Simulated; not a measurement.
# Does relaxation matter for the field gradients of PbS with yttrium replacing Pb?

Start: a supercell of PbS (space group Cmcm) built from a computed structure from the Materials Project (it need not be an observed phase), with all atoms left at the host's positions.

Space group Amm2 (No. 38); a = 8.5586, b = 12.4797, c = 11.9826 Å.

```csv
site,Wyckoff,site symmetry,x,y,z
Y,2b,mm2,0.5000,0.5000,0.7028
Pb2,2a,mm2,0.0000,0.5000,0.7028
Pb3,4e,m..,0.5000,0.6667,0.2028
Pb4,4d,m..,0.0000,0.6667,0.2028
Pb7,4c,.m.,0.7500,0.5000,0.9639
Pb9,8f,1,0.7500,0.6667,0.4639
S13,2b,mm2,0.5000,0.5000,0.4785
S14,2a,mm2,0.0000,0.5000,0.4785
S15,4e,m..,0.5000,0.6667,0.9785
S16,4d,m..,0.0000,0.6667,0.9785
S19,4c,.m.,0.7500,0.5000,0.1881
S21,8f,1,0.7500,0.6667,0.6881
```

One atom of each set is listed; the run and its k-mesh use a cell of 24 atoms with edges of 8.65, 11.98, 8.56 Å.

All values are calculated (DFT, PBE, plane waves and PAW, scalar-relativistic, 420 eV cutoff, Γ-centred 3×3×2 k-points, Fermi–Dirac smearing 0.01 eV, cell charge +1), not measured.

The largest force at the start is 1.0 eV/Å. Relaxing the ions at fixed cell moves them by 0.295 Å at most (atom 1, Y) and 0.125 Å rms. End positions:

Y (0.5000, 0.5000, 0.6781)
Pb2 (0.0000, 0.5000, 0.7026)
Pb3 (0.5000, 0.6696, 0.2032)
Pb4 (0.0000, 0.6604, 0.2050)
Pb7 (0.7505, 0.5000, 0.9647)
Pb9 (0.7511, 0.6675, 0.4650)
S13 (0.5000, 0.5000, 0.4631)
S14 (0.0000, 0.5000, 0.4772)
S15 (0.5000, 0.6641, 0.9773)
S16 (0.0000, 0.6695, 0.9810)
S19 (0.7581, 0.5000, 0.1926)
S21 (0.7309, 0.6544, 0.6928)

```
site  moved (Å)                  first shell before                   first shell after  V_zz before (10²¹ V/m²)  η before
   Y      0.295                  5 S at 2.69–2.99 Å                  5 S at 2.58–2.77 Å                     3.21      0.30
 Pb2      0.003                  5 S at 2.69–2.99 Å                  5 S at 2.70–3.01 Å                    -26.3      0.01
 Pb3      0.037                  5 S at 2.69–2.99 Å                  5 S at 2.71–3.06 Å                    -21.0      0.14
 Pb4      0.083                  5 S at 2.69–2.99 Å                  5 S at 2.69–3.27 Å                    -27.8      0.08
 Pb7      0.011                  5 S at 2.69–2.99 Å                  5 S at 2.73–3.01 Å                    -26.8      0.13
 Pb9      0.019                  5 S at 2.69–2.99 Å                  5 S at 2.74–3.01 Å                   -19.62      0.17
 S13      0.185       1 Y at 2.69 Å, 4 Pb at 2.99 Å       1 Y at 2.58 Å, 4 Pb at 3.00 Å                    -4.15      0.09
 S14      0.016                 5 Pb at 2.69–2.99 Å                 5 Pb at 2.70–2.99 Å                    -0.54      0.50
 S15      0.036                 5 Pb at 2.69–2.99 Å                 5 Pb at 2.71–3.01 Å                     1.25      0.09
 S16      0.046                 5 Pb at 2.69–2.99 Å                 5 Pb at 2.69–3.01 Å                    -0.48      0.64
 S19      0.088                 5 Pb at 2.69–2.99 Å                 5 Pb at 2.73–3.06 Å                     1.03      0.32
 S21      0.231  4 Pb at 2.69–2.99 Å, 1 Y at 2.99 Å  4 Pb at 2.74–3.27 Å, 1 Y at 2.77 Å                    -1.26      0.67
```

(1) What are V_zz and η after the relaxation?

## Answers

(1) 

| site | V_zz after | η after | change of V_zz |
| --- | --- | --- | --- |
| Y | 8.54 | 0.13 | +5.33 |
| Pb2 | -25.0 | 0.25 | +1.35 |
| Pb3 | -23.5 | 0.04 | -2.50 |
| Pb4 | -28.0 | 0.00 | -0.21 |
| Pb7 | -17.78 | 0.13 | +9.02 |
| Pb9 | -13.93 | 0.23 | +5.69 |
| S13 | -5.89 | 0.03 | -1.74 |
| S14 | 0.57 | 0.07 | – |
| S15 | -0.56 | 0.81 | – |
| S16 | 0.80 | 0.75 | – |
| S19 | -1.38 | 0.68 | -2.41 |
| S21 | -4.40 | 0.30 | -3.14 |

The largest change of V_zz along a kept axis is on Pb7, from -26.8 to -17.78. Where |V_zz| stays above 0.1 and the axes keep their order, η moves most on S21, from 0.67 to 0.30. On S19 V_xx and V_yy change places (or their axes turn by over 50°), so the two values of η hide a larger change. V_zz changes sign on S19 (axis turned by 22°). On S15, S14, S16 the largest principal value lies along another axis in the second run, so the two V_zz can't be compared directly. The host's own positions weren't relaxed first, so part of the change far from the defect can be the host's relaxation.

The defect repeats with the cell of 24 atoms, so it feels its images: sites between two images don't show the values beside a lone defect, and zeros or small values of η there can come from the images' arrangement. Pb and S carry a gradient in the pure host already, so the values there aren't the defect's effect alone. A uniform background compensates the cell's charge. Spin–orbit coupling is left out, which by the program's warning shifts gradients at and beside heavy atoms such as Pb by some per cent, and by up to a factor of two.
Before: The neighbours have not yet relaxed around the defect (largest force 1.0 eV/Å), so a real crystal will differ.
After: The relaxation keeps the site symmetry mm2 of the start, so the impurity can move only along its axis; a start off the site could end lower.

Of two timed runs behind this (inputs of 24 atoms), the shorter took 74 s of wall time and the longer 4.2 min, on one thread of Intel Xeon Platinum 8488C (Sapphire Rapids). Launch command: `dft run input.yaml --threads 1 --pin off --max-ram 3072MiB --backend cpu --events-out ev --progress --plain --runs-dir out`. The machines were shared, and the program was a development build.
